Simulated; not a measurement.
## Ti2O under changes of volume

One of the cells (11.596 Å³/atom); the others are scaled copies at fixed shape and fractional positions:

```xyz
3
Lattice="2.9194 0.0000 0.0000 -1.4597 2.5283 0.0000 0.0000 0.0000 4.7130" Properties=species:S:1:pos:R:3 pbc="T T T"
Ti    0.0000    1.6855    3.3993
Ti    1.4597    0.8428    1.3137
O     0.0000    0.0000    0.0000
```

| Property | Result |
| --- | --- |
| Program | unnamed code |
| Functional | LDA |
| Potentials or basis | built-in PAW |
| Cutoff | 420 eV (not typed: the program's choice for these potentials) |
| k mesh | 10 × 10 × 6 |
| Occupations | fermi-dirac, width 0.05 eV |
| Spin | no spin polarisation |

| volume (Å³/atom) | energy over the lowest point (meV/atom) | pressure (GPa) | largest force (eV/Å) |
| --- | --- | --- | --- |
| 10.900 | 22.24 | 12.8 | 1.485 |
| 11.132 | 7.70 | 7.4 | 1.477 |
| 11.364 | 0.51 | 2.6 | 1.464 |
| 11.596 | 0.00 | -1.8 | 1.447 |
| 11.828 | ? | ? | ? |
| 12.059 | 16.37 | -9.2 | 1.406 |
| 12.291 | 32.11 | -12.4 | 1.383 |

What does the run at 11.828 Å³/atom give?

Energy over the lowest point 5.50 meV/atom; pressure -5.7 GPa; largest force 1.428 eV/Å.

Worked out: A Birch-Murnaghan fit of order 3 (a polynomial in V^(-2/3)) to the other rows has its minimum at 11.50 Å³/atom with B0 = V·E''(V) = 214 GPa and B' = 4.2 at fixed shape and positions, which overstates the stiffness. It gives 5.51 meV/atom at 11.828 Å³/atom, against the run's 5.50, and -dE/dV = -5.7 GPa, against -5.7.

Energies are extrapolated to zero smearing.

Caveats: the PAW data sets come from PBE, with cores solved anew for the run's functional, which leaves a small shift of forces and pressure; forces of over 1 eV/Å show positions far from the minimum, so gaps and moduli don't describe the material at rest.

Run times: 7 timed runs behind this (LDA single point; inputs of 3 atoms) took 1.1 to 1.6 s of wall time each (median 1.2 s), on 2 threads of Arm Neoverse V2. Launch command: `dft run input.yaml --threads 2 --pin off --max-ram 5632MiB --backend cpu --events-out ev --progress --plain --runs-dir out`. The hosts were shared with other jobs. The program was a development build.
